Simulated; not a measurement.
Structure: Zn2SeS (P-4m2) from a database of computed structures, at its r2SCAN minimum. It is tetragonal, P-4m2 (No. 115); conventional cell a = 3.909 Å, c = 5.523 Å, 21.10 Å³ an atom. Zn is surrounded by 2 S at 2.35 Å and 2 Se at 2.43 Å; Se is surrounded by 4 Zn at 2.43 Å; S is surrounded by 4 Zn at 2.35 Å.

```
CELL_PARAMETERS angstrom
3.90908 0.00000 0.00000
0.00000 3.90908 0.00000
0.00000 0.00000 5.52265
ATOMIC_POSITIONS crystal
Zn 0.50000 0.00000 0.76291
Zn 0.00000 0.50000 0.23709
Se 0.00000 0.00000 0.50000
S 0.50000 0.50000 0.00000
```

3 runs of the program on this cell differ in the functional (and in the settings that go with it). Levels are in eV from each run's valence top; v1 is the last filled band, c1 the first empty one.

Run A, mean stress 0.0 GPa (compression positive):
```
point     v5     v3     v1    c1    c2    c3
    Γ  -2.38  -0.06   0.00  2.17  3.51  4.08
    X  -4.07  -2.60  -0.62  4.70  5.21  6.55
    M  -4.80  -2.31  -2.11  3.22  3.70  4.12
```

Run B, mean stress +1.3 GPa (compression positive):
```
point     v5     v3     v1    c1    c2    c3
    Γ  -2.51  -0.06   0.00  3.43  4.78  5.50
    X  -4.39  -2.73  -0.62  6.18  6.65  7.95
    M  -5.24  -2.41  -2.17  4.48  4.94  5.52
```

Run C, mean stress +1.5 GPa (compression positive):
```
point     v5     v3     v1    c1    c2    c3
    Γ  -2.48  -0.07   0.00  2.77  4.09  4.79
    X  -4.33  -2.68  -0.61  5.46  5.93  7.24
    M  -5.17  -2.38  -2.15  3.80  4.26  4.81
```

Problem. Match the runs to r2SCAN, HSE06, PBE0.

Solution. A is r2SCAN, B is PBE0, C is HSE06. In order of the gap: r2SCAN 2.17, HSE06 2.77, PBE0 3.43 eV. The stress vanishes for r2SCAN, which relaxed the cell.

Spin-unpolarised throughout; all numbers are computed.

Spin-orbit coupling is left out.

The program warns that its thresholds are loose for a hybrid's stress.

The meshes of the hybrids are coarse, so their gaps aren't converged to the digits shown.

Wall time of the runs with 4 atoms in the input: PBE relaxation, 8.9 s; PBE band structure, 20 s; r2SCAN single point, 30 s; r2SCAN relaxation, 60 s; PBE0 single point, 2.6 min; HSE06 single point, 2.6 min. They ran on 2 threads of Arm Neoverse N1 or Intel Xeon Platinum 8488C (Sapphire Rapids). Launch command: `dft run input.yaml --threads 2 --pin off --max-ram 2211MiB --backend cpu --events-out ev --progress --plain --runs-dir out`. The times give a sense of scale, and aren't a controlled comparison. The hosts were shared, and the program was a development build.
